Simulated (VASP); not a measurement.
ZrSiS, 6 atoms in the cell. Symmetry: P4/nmm, No. 129, tetragonal system. Conventional cell: a = 3.551 Å, b = 3.551 Å, c = 8.151 Å, α = 90.00°, β = 90.00°, γ = 90.00°. Zr (site symmetry 4mm) has 5 S at 2.66 to 2.88 Å and 4 Si at 2.82 Å as nearest neighbours. Around Si (site symmetry -4m2) lie 4 Si at 2.51 Å and 4 Zr at 2.82 Å. S (site symmetry 4mm) has 5 Zr at 2.66 to 2.88 Å as nearest neighbours. 

```yaml
Program: VASP 6.6.1
Task: relaxation of cell and atoms
Functional: PBE
Potentials_or_basis: VASP PAW PBE potentials, release 64 (Zr_sv, Si, S)
Cutoff: 600 eV
k_mesh: 10 × 10 × 6
Occupations: methfessel-paxton, width 0.1 eV
Spin: no spin polarisation
Further_INCAR_settings: ALGO = Normal; EDIFF = 1e-07; IBRION = 2; EDIFFG = -0.005; NSW = 90; ISIF = 3
```

Potentials or basis: VASP PAW PBE potentials, release 64 (Zr_sv, Si, S).

Launch:

```bash
$ cat potpaw_PBE.64/Zr_sv/POTCAR potpaw_PBE.64/Si/POTCAR potpaw_PBE.64/S/POTCAR > POTCAR
$ mpirun -np 2 vasp_std > vasp.out
```

Hardware: 2 MPI ranks on Intel(R) Xeon(R) Platinum 8488C (Sapphire Rapids), with other jobs on the host.

Q: Estimate the wall time of this run.

A: Wall time 2.3 min on 2 MPI ranks on Intel(R) Xeon(R) Platinum 8488C (Sapphire Rapids) (shared host), peak memory 0.39 GiB a rank. Counts: scf iterations 15, k points 84, ion steps 1.
